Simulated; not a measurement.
MnPd: enthalpy against pressure

MnPd, P4/mmm, a = 3.010 Å, c = 3.350 Å. The structure is a Materials Project entry; whether it is the stable form wasn't checked. The program: PBE, PAW, 420 eV, Γ-centred 14×14×12 mesh on 2 atoms, Gaussian smearing 0.10 eV; collinear spin, largest moment 3.9 μB. Cell and atoms are relaxed at each pressure, and no other structure is tried, so the rows at high pressure may lie past a change of phase. y is the enthalpy over the state at zero pressure; there V0 = 15.179 Å³/atom. The pressures are the targets, met within 0.06 GPa.

| P (GPa) | y (eV/atom) |
| --- | --- |
| -2.0 | -0.1909 |
| 0.0 | 0.0000 |
| 2.0 | 0.1881 |
| 5.0 | 0.4654 |
| 10.0 | 0.9166 |
| 20.0 | ? |
| 40.0 | 3.4059 |

Q: Fit y = c1 P + c2 P² + c3 P³ to the other rows, say what c1 and c2 mean, and predict the missing value.

A: Least squares on the rows shown. y = 0.094698 P − 0.00032639 P² + 2.1909×10⁻⁶ P³. Since dH/dP = V, c1 is V0: 0.094698 eV/GPa × 160.2 = 15.171 Å³ against 15.179; c2 = −V0/(2B0) gives B0 = 145 GPa, where a Birch–Murnaghan fit to the volumes of the same runs (not shown) gives 135 GPa: a cubic over this range folds the higher terms into c2. At P = 20.0 the fit asked for gives 1.7809 eV/atom. The run gave 1.7835 eV/atom, so the fit is 0.0026 eV/atom too low, 0.072 % of the span of the series, against an rms of 0.0001 eV/atom on the fitted rows. With a term in P⁴ added, a fit to the same known rows predicts 1.7858 eV/atom, which misses by about as much or more on the other side: the known rows don't fix the higher terms.

Only parallel moments were tried here. The mesh isn't the same in all rows (14×14×12, 16×16×14). The moments are parallel here; the real alloy orders antiferromagnetically, with another cell and stiffness.

Run times: 7 of the runs behind this (inputs of 2 atoms) needed 52 s to 3.2 min of wall time each (median 82 s), on one thread of Arm Neoverse V1 (where recorded). For example: PBE cell relaxation, 97 s. Some hosts were shared, and the program was a development build.
